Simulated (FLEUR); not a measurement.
# BIr (P-6m2) in FLEUR: further runs

One crystal, BIr, is run at these levels: PBEsol+U; tasks: single point.

All numbers are computed with FLEUR MaX-R8.1 (later development tree); they aren't measurements. Logs are shortened: lines on timing, memory, paths and dates and some standing lists are left out, and cuts for length are marked.

## Step 1: Starting point

Symmetry: P-6m2, No. 187, hexagonal system. The conventional cell has a = 3.042 Å, b = 3.042 Å, c = 2.703 Å, α = 90.00°, β = 90.00°, γ = 120.00°. Around Ir (site symmetry -6m2) lie 6 B at 2.22 Å. B (site symmetry -6m2) has 6 Ir at 2.22 Å as nearest neighbours.

The cell comes from a database or a generator and needn't be the stable form of this composition.

## Step 2: Single point, PBEsol+U

inp.xml

```xml
<?xml version="1.0" encoding="UTF-8" standalone="no"?>
<fleurInput fleurInputVersion="0.39">
   <comment>
      BIr                                                                                                 
   </comment>
   <calculationSetup>
      <cutoffs Kmax="4.9" Gmax="15.2" GmaxXC="15.2" numbands="0"/>
      <scfLoop itmax="100" minDistance="0.0002" maxIterBroyd="50" imix="Anderson" alpha="0.05" precondParam="0.0" spinf="2.0" sdNocoIR="T"/>
      <coreElectrons ctail="T" frcor="F" kcrel="0" coretail_lmax="0"/>
      <xcFunctional name="PBEs" relativisticCorrections="F"/>
      <magnetism jspins="1"/>
      <soc l_soc="F" theta="0.0" phi="0.0" spav="F"/>
      <expertModes spex="0" secvar="F"/>
      <geometryOptimization l_f="F" forcealpha="1.0" forcemix="BFGS" epsdisp="0.00001" epsforce="0.00001"/>
      <ldaU l_linMix="F" mixParam="0.05" spinf="1.0"/>
   </calculationSetup>
   <cell>
      <bzIntegration valenceElectrons="34.0" mode="hist" fermiSmearingEnergy="0.00183747">
         <kPointListSelection listName="default-1"/>
         <!-- k-points included here -->
         <xi:include xmlns:xi="http://www.w3.org/2001/XInclude" href="kpts.xml"> </xi:include>
      </bzIntegration>
      <!-- symmetry operations included here -->
      <xi:include xmlns:xi="http://www.w3.org/2001/XInclude" href="sym.xml"> </xi:include>
      <bulkLattice scale="1.0">
         <bravaisMatrix>
            <row-1>    5.7487511111209662     0.0000000000000000     0.0000000000000000</row-1>
            <row-2>   -2.8743755555604831     4.9785645021795801     0.0000000000000000</row-2>
            <row-3>    0.0000000000000000     0.0000000000000000     5.1078773882774096</row-3>
         </bravaisMatrix>
      </bulkLattice>
   </cell>
   <atomSpecies>
      <species name="Iridium (Ir)" element="Ir" atomicNumber="77">
         <mtSphere radius="2.37" gridPoints="793" logIncrement="0.017"/>
         <atomicCutoffs lmax="10" lnonsphr="10"/>
         <electronConfig flipSpins="F">
            <coreConfig>(1s1/2) (2s1/2) (2p1/2) (2p3/2) (3s1/2) (3p1/2) (3p3/2) (4s1/2) (3d3/2) (3d5/2) (4p1/2) (4p3/2) (4d3/2) (4d5/2)</coreConfig>
            <valenceConfig>(4f5/2) (4f7/2) (5s1/2) (5p1/2) (5p3/2) (6s1/2) (5d3/2) (5d5/2)</valenceConfig>
            <stateOccupation state="(5d3/2)" spinUp="1.400000" spinDown="1.400000"/>
            <stateOccupation state="(5d5/2)" spinUp="2.100000" spinDown="2.100000"/>
         </electronConfig>
         <energyParameters s="6" p="6" d="5" f="5"/>
         <ldaU l="2" U="0.0" J="0.0" l_amf="F"/>
         <lo type="SCLO" l="0" n="5" eDeriv="0"/>
         <lo type="SCLO" l="0" n="5" eDeriv="1"/>
         <lo type="SCLO" l="1" n="5" eDeriv="0"/>
         <lo type="SCLO" l="1" n="5" eDeriv="1"/>
         <lo type="SCLO" l="3" n="4" eDeriv="0"/>
         <lo type="SCLO" l="3" n="4" eDeriv="1"/>
      </species>
      <species name="Boron (B)" element="B" atomicNumber="5">
         <mtSphere radius="1.47" gridPoints="489" logIncrement="0.021"/>
         <atomicCutoffs lmax="8" lnonsphr="8"/>
         <electronConfig flipSpins="F">
            <coreConfig>(1s1/2)</coreConfig>
            <valenceConfig>(2s1/2) (2p1/2) (2p3/2)</valenceConfig>
            <stateOccupation state="(2p1/2)" spinUp="0.166667" spinDown="0.166667"/>
            <stateOccupation state="(2p3/2)" spinUp="0.333333" spinDown="0.333333"/>
         </electronConfig>
         <energyParameters s="2" p="2" d="3" f="4"/>
         <lo type="SCLO" l="0" n="2" eDeriv="2"/>
         <lo type="SCLO" l="1" n="2" eDeriv="2"/>
         <lo type="SCLO" l="2" n="3" eDeriv="2"/>
      </species>
   </atomSpecies>
   <atomGroups>
      <atomGroup species="Iridium (Ir)">
         <relPos label="                   1">-1.000/3.000 1.000/3.000 .0000000000</relPos>
         <force calculate="T" relaxXYZ="TTT"/>
      </atomGroup>
      <atomGroup species="Boron (B)">
         <relPos label="                   2">.0000000000 .0000000000 1.000/2.000</relPos>
         <force calculate="T" relaxXYZ="TTT"/>
      </atomGroup>
   </atomGroups>
   <output dos="F" band="F" slice="F">
      <checks vchk="F" cdinf="F"/>
      <bandDOS minEnergy="-.5*Htr" maxEnergy="0.5*Htr" sigma="0.015" storeEVData="T"/>
      <vacuumDOS vacdos="F" integ="F" star="F" nstars="0" locx1="0.0" locy1="0.0" locx2="0.0" locy2="0.0" nstm="0" tworkf="0.0"/>
      <unfoldingBand unfoldBand="F" supercellX="1" supercellY="1" supercellZ="1"/>
      <plotting iplot="0" polar="F">
         <plot TwoD="T" vec1="  1.0  0.0  0.0" vec2="  0.0  1.0  0.0" vec3="  0.0  0.0  1.0" zero="  0.0  0.0  0.0" file="plot"/>
      </plotting>
      <chargeDensitySlicing numkpt="0" minEigenval="0.0" maxEigenval="0.0" nnne="0" pallst="F"/>
      <specialOutput eonly="F"/>
      <moessbauerParams electricFieldGradient="T" isomerShift="T" coreHyperfine="T" valenceHyperfine="T"/>
      <magneticCircularDichroism mcd="F" energyLo="-10.0" energyUp="0.0"/>
   </output>
  <!-- We include the file relax.xml here to enable relaxations (see documentation) -->
  <xi:include xmlns:xi="http://www.w3.org/2001/XInclude" href="relax.xml"> <xi:fallback/> </xi:include>
</fleurInput>
```

crystal.txt

```
BIr
&input cartesian=F /
3.0421080792  0.0000000000  0.0000000000
-1.5210540396  2.6345428776  0.0000000000
0.0000000000  0.0000000000  2.7029723100
1.8897261246
1.0 1.0 1.0

2
77 0.6666666667  0.3333333333  0.0000000000
5 0.0000000000  0.0000000000  0.5000000000

&kpt div1=8 div2=8 div3=8 gamma=T /
```

Potentials or basis: all-electron, FLAPW.

Run with:

```console
$ inpgen -f crystal.txt -profile fastHighL
$ # inp.xml edited to the form shown
$ fleur_MPI
```

Log:

```text
Welcome to FLEUR        (www.flapw.de)
      MaX-Release 8.1          (www.max-centre.eu)

 ========== k-point set info ==========
 Selected k-point list: default-1
 k-point list type: mesh
 8 x 8 x 8
 Number of k points: 50

 ------------Calculation Setup---------------------------
 Number of MPI-tasks      :            1
 Number of PE/node        :            1
 Number of OMP-threads    :            1
 Most efficient MPI parallelization for:
           1           2           5          10          25          50
 Additional eigenvalue parallelization possible
 Number of basis functions:          392
 Approximate size of matrices (H+S) per k-point:         0.005 GB
 --------------------------------------------------------
 no density matrix found ... skipping LDA+U
 Reset of history
 Iteration:     1   Distance:      16.82938284 me/bohr^3
 Iteration:     2   Distance:      14.84782605 me/bohr^3
 Iteration:     3   Distance:      13.26858090 me/bohr^3
 Iteration:     4   Distance:       9.81470994 me/bohr^3
 Iteration:     5   Distance:       3.41504536 me/bohr^3
 Iteration:     6   Distance:       1.03193427 me/bohr^3
 Iteration:     7   Distance:       0.31511870 me/bohr^3
 Iteration:     8   Distance:       0.27021711 me/bohr^3
 Iteration:     9   Distance:       0.07557014 me/bohr^3
 Iteration:    10   Distance:       0.03476068 me/bohr^3
 Iteration:    11   Distance:       0.00524712 me/bohr^3
 Iteration:    12   Distance:       0.00087188 me/bohr^3
 Iteration:    13   Distance:       0.00082857 me/bohr^3
 Iteration:    14   Distance:       0.00020039 me/bohr^3
 Iteration:    15   Distance:       0.00004910 me/bohr^3

 ********************************************************************
 Run finished successfully
 Stop message:
   all done
 ********************************************************************
```

Run time: 55 s. Hardware: 1 thread of Arm Neoverse V2, shared host; peak memory 0.08 GiB.

Results:

- Free energy: -486481.0015 eV
- Band gap on the k mesh: none (metal or under the smearing width)
- Valence electrons inside the program's atomic spheres: Ir 29.15; B 1.17 (radii Ir 2.37, B 1.47 bohr)

Eigenvalues of the final occupation matrices:
```tsv
site	spin	trace	eigenvalues
atom type 1	1	6.32	1.12 1.30 1.30 1.31 1.31
```

Core levels (eV from the Fermi level):
| atom | levels |
| --- | --- |
| 1 Ir | 1s1/2 -75990.1, 2s1/2 -13279.9, 2p1/2 -12720.6, 2p3/2 -11093.7, 3s1/2 -3102.1, 3p1/2 -2851.7, 3p3/2 -2495.5, 4s1/2 -657.7, 3d3/2 -2077.7, 3d5/2 -2000.7, 4p1/2 -552.1, 4p3/2 -467.7, 4d3/2 -294.8, 4d5/2 -279.1 |
| 2 B | 1s1/2 -173.4 |

Caveat: U without spin polarisation on a metal has little footing; the U is typed as a test and isn't derived for this compound.

## Step 3: Single point, PBEsol+U

inp.xml: that of step 2 with these lines changed.

```diff
@@ -43,3 +43,3 @@
          <energyParameters s="6" p="6" d="5" f="5"/>
-         <ldaU l="2" U="0.0" J="0.0" l_amf="F"/>
+         <ldaU l="2" U="2" J="0.0" l_amf="F"/>
          <lo type="SCLO" l="0" n="5" eDeriv="0"/>
```

crystal.txt is that of step 2.

Potentials or basis: all-electron, FLAPW.

Run with:

```console
$ inpgen -f crystal.txt -profile fastHighL
$ # inp.xml edited to the form shown
$ fleur_MPI
```

Log:

```text
Welcome to FLEUR        (www.flapw.de)
      MaX-Release 8.1          (www.max-centre.eu)

 ========== k-point set info ==========
 Selected k-point list: default-1
 k-point list type: mesh
 8 x 8 x 8
 Number of k points: 50

 ------------Calculation Setup---------------------------
 Number of MPI-tasks      :            1
 Number of PE/node        :            1
 Number of OMP-threads    :            1
 Most efficient MPI parallelization for:
           1           2           5          10          25          50
 Additional eigenvalue parallelization possible
 Number of basis functions:          392
 Approximate size of matrices (H+S) per k-point:         0.005 GB
 --------------------------------------------------------
 no density matrix found ... skipping LDA+U
 Reset of history
 Iteration:     1   Distance:      16.82938284 me/bohr^3
 Iteration:     2   Distance:      14.36855642 me/bohr^3
 Iteration:     3   Distance:      12.96873436 me/bohr^3
 Iteration:     4   Distance:       9.88893582 me/bohr^3
 Iteration:     5   Distance:       2.62103794 me/bohr^3
 Iteration:     6   Distance:       0.96821097 me/bohr^3
 Iteration:     7   Distance:       0.33433369 me/bohr^3
 Iteration:     8   Distance:       0.25740988 me/bohr^3
 Iteration:     9   Distance:       0.07254622 me/bohr^3
 Iteration:    10   Distance:       0.05733736 me/bohr^3
 Iteration:    11   Distance:       0.00837903 me/bohr^3
 Iteration:    12   Distance:       0.00160133 me/bohr^3
 Iteration:    13   Distance:       0.00133579 me/bohr^3
 Iteration:    14   Distance:       0.00016416 me/bohr^3

 ********************************************************************
 Run finished successfully
 Stop message:
   all done
 ********************************************************************
```

out.xml (last iteration):

```text
<iteration numberForCurrentRun="   14" overallNumber="   14">
         <energyParameters units="Htr">
            <atomicEP atomType="1" spin="1" branch="6s" branchLowest="-2.81" branchHighest="2.14" value="0.2981558407"/>
            <atomicEP atomType="1" spin="1" branch="6p" branchLowest="-1.18" branchHighest="3.17" value="0.4465275733"/>
            <atomicEP atomType="1" spin="1" branch="5d" branchLowest="-9.89" branchHighest="0.83" value="0.4323473155"/>
[... 135 lines left out ...]
            </densityMatrixFor>
         </ldaUDensityMatrix>
         <ldaUDensityMatrixConvergence>
            <distance spin="1" distance="0.000009"/>
         </ldaUDensityMatrixConvergence>
         <densityConvergence units="me/bohr^3">
            <chargeDensity spin="1" distance="0.0001641555"/>
         </densityConvergence>
      </iteration>
```

It took 52 s on 1 thread of Arm Neoverse V2, shared host; peak memory 0.08 GiB.

What came out:

- Free energy: -486478.6952 eV
- Band gap on the k mesh: none (metal or under the smearing width)
- Valence electrons inside the program's atomic spheres: Ir 29.17; B 1.17 (radii Ir 2.37, B 1.47 bohr)

Eigenvalues of the final occupation matrices:
| site | spin | trace | eigenvalues |
| --- | --- | --- | --- |
| atom type 1 | 1 | 6.35 | 1.10 1.30 1.30 1.32 1.32 |

Core levels (eV from the Fermi level):
| atom | levels |
| --- | --- |
| 1 Ir | 1s1/2 -75989.9, 2s1/2 -13279.6, 2p1/2 -12720.3, 2p3/2 -11093.4, 3s1/2 -3101.8, 3p1/2 -2851.5, 3p3/2 -2495.2, 4s1/2 -657.4, 3d3/2 -2077.4, 3d5/2 -2000.5, 4p1/2 -551.8, 4p3/2 -467.5, 4d3/2 -294.5, 4d5/2 -278.9 |
| 2 B | 1s1/2 -173.5 |

Caveat: U without spin polarisation on a metal has little footing; the U is typed as a test and isn't derived for this compound. Spin-orbit coupling is left out, which matters for the levels of Ir.

(Part 1 of 2 ends here.)
